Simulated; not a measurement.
A first try at a band structure of LaMg3, space group P4/mmm, using the Python package of the program (0.2.0).

`bands_lamg3.py`:
```python
# -*- coding: utf-8 -*-
"""Bands of LaMg3 along a path through the zone."""

import sys

import dft as az
import matplotlib.pyplot as plt
import numpy as np

WIDTH_EV = 0.1
FUNCTIONAL = "r2scan"
KMESH = (6, 6, 5)
CUTOFF_EV = 600
BETA = 0.005
MAX_ITERATIONS = 95
EXTRA_BANDS = 8

vectors = np.array([
    [4.752653, 0.0, 0.0],
    [0.0, 4.752653, 0.0],
    [0.0, 0.0, 4.966865],
])
system = (
    az.Lattice.of(vectors)
    .atom("La", [0.0, 0.0, 0.0])
    .atom("Mg", [0.5, 0.0, 0.5])
    .atom("Mg", [0.5, 0.5, 0.0])
    .atom("Mg", [0.0, 0.5, 0.5])
)

# vertices of the path, as fractions of the reciprocal vectors
path = [
    ("G", (0.0, 0.0, 0.0)),
    ("X", (0.0, 0.5, 0.0)),
    ("M", (0.5, 0.5, 0.0)),
    ("G", (0.0, 0.0, 0.0)),
    ("Z", (0.0, 0.0, 0.5)),
    ("R", (0.0, 0.5, 0.5)),
    ("A", (0.5, 0.5, 0.5)),
    ("Z", (0.0, 0.0, 0.5)),
]
job = (
    system.calculation()
    .pseudopotentials("paw")
    .occupations(az.OccupationsMethod.METHFESSEL_PAXTON, width=WIDTH_EV)
    .functional(FUNCTIONAL)
    .kpoints(*KMESH)
    .basis(CUTOFF_EV)
    .mixing("anderson", beta=BETA, ndim=1)
    .scf(max_iterations=MAX_ITERATIONS)
    .band_structure([point for _, point in path], intervals=8)
    .scf(extra_bands=EXTRA_BANDS)
    .band_table()
)
try:
    result = job.run(threads=1, pin="off")
except az.NonConvergedError as error:
    sys.exit(f"no convergence: {error}")
except az.RefusalError as error:
    sys.exit(f"input refused: {error}")
summary = result.report

print(f"free energy      {summary['free_energy_ev']:.5f} eV")
print(f"per atom         {summary['free_energy_ev'] / len(result.lattice.sites):.5f} eV")
print(f"SCF iterations   {summary['n_iterations']}  (converged: {summary['converged']})")

gap = None if "band_edges_ev" not in summary else summary["band_edges_ev"][1] - summary["band_edges_ev"][0]
print("gap on the k mesh:", "withheld (metal, or smearing too wide to tell)" if gap is None else f"{gap:.3f} eV")
print("lowest empty less highest filled band, by band count:", round(summary["gap_by_band_count_ev"], 3), "eV")

bands = result.band_structure()
fermi = bands.fermi_energy_ev
print(f"zero of the bands: {fermi:.3f} eV, the Fermi level found on the SCF mesh")
reciprocal = 2 * np.pi * np.linalg.inv(result.lattice.cell_ang).T
steps = np.linalg.norm(np.diff(bands.kpoints_frac @ reciprocal, axis=0), axis=1)
distance = np.concatenate([[0], np.cumsum(steps)])
fig, ax = plt.subplots(figsize=(5, 4))
for channel, colour in zip(bands.channels, ("C0", "C3")):
    ax.plot(distance, channel.eigenvalues_ev - fermi, colour, lw=1)
ax.set_xticks(distance[::8], [label for label, _ in path])
ax.set(ylim=(-6, 6), ylabel="E - E_F (eV)", xlim=(0, distance[-1]))
ax.grid(axis="x")
fig.savefig("bands.png", dpi=100)
first = bands.channels[0].eigenvalues_ev - fermi
near = np.argsort(np.abs(first.mean(axis=0)))[:4]
for band in sorted(near):
    print(f"band {band + 1}: {first[:, band].min():.3f} to {first[:, band].max():.3f} eV")
```

```console
$ python bands_lamg3.py
no convergence: did not converge after 95 iterations: dr2 = 2.34e-2 (threshold 1.00e-7), under the density mixer `anderson`; raise `scf.max_iter`, which need not help a stalled SCF, or adjust the mixing (`scf.mixing`) or, under a smearing, its width (`scf.occupations.width`, in either direction: another width is another result); this SCF holds its density and magnetisation to the symmetry operations that it keeps, and cannot end on a state that breaks one of them: if the state sought breaks one, re-run with `crystal.symmetry.detect: false`, without `crystal.symmetry.time_reversal: true`, on a non-collinear deck whose state breaks time reversal, with `crystal.symmetry.time_reversal: false` beside it (there exact exchange or a DFT+U term alone can polarise the run; a magnetic state wants starting moments), where the deck allows it (that run may end on another state, and need not converge either); this run sums exchange and correlation on more points than the dense box has (`basis.xc_grid`), where a deck that converges on the dense box may not converge: try another level (where the key is left out runs that use forces, runs that use the stress, dielectric runs by a finite field, [...]
```

Why does it end like this?

The fault: the mixing step is far too small. Mended:

```diff
--- before
+++ after
@@ -13,3 +13,2 @@
 CUTOFF_EV = 600
-BETA = 0.005
 MAX_ITERATIONS = 95
@@ -48,3 +47,2 @@
     .basis(CUTOFF_EV)
-    .mixing("anderson", beta=BETA, ndim=1)
     .scf(max_iterations=MAX_ITERATIONS)
```

After the fix:

```console
$ python bands_lamg3.py
free energy      -12044.03506 eV
per atom         -3011.00876 eV
SCF iterations   8  (converged: True)
gap on the k mesh: withheld (metal, or smearing too wide to tell)
lowest empty less highest filled band, by band count: -1.278 eV
zero of the bands: 6.666 eV, the Fermi level found on the SCF mesh
band 19: -2.162 to -0.478 eV
band 20: -1.825 to 0.546 eV
band 21: -0.350 to 0.882 eV
band 22: -0.118 to 1.689 eV
```

Notes:
- Absolute energies stand on the zero of these potentials, so only differences at equal settings mean something.
- The computed bands are complete only to about 2.3 eV above the Fermi level.
- The mesh is modest for a metal, so energies can be off by several to tens of meV an atom and pressures by half a GPa or more; differences at equal mesh fare better.
- A gap by band count of zero or less means overlapping bands, a metal, and at an odd count of electrons it is no gap at all.
- This cell is a computed structure, which may not be the phase found in nature.
- Gaps and levels are Kohn-Sham values on a finite set of k-points, without spin-orbit coupling.
- Hardware and time: 20 s on 1 thread of Arm Neoverse V2, on a shared host, peak memory 0.74 GiB.

(A comment or docstring line of the script was reworded after the run, the code is as it ran; lines on the test bed's own set-up are left out of the output.)
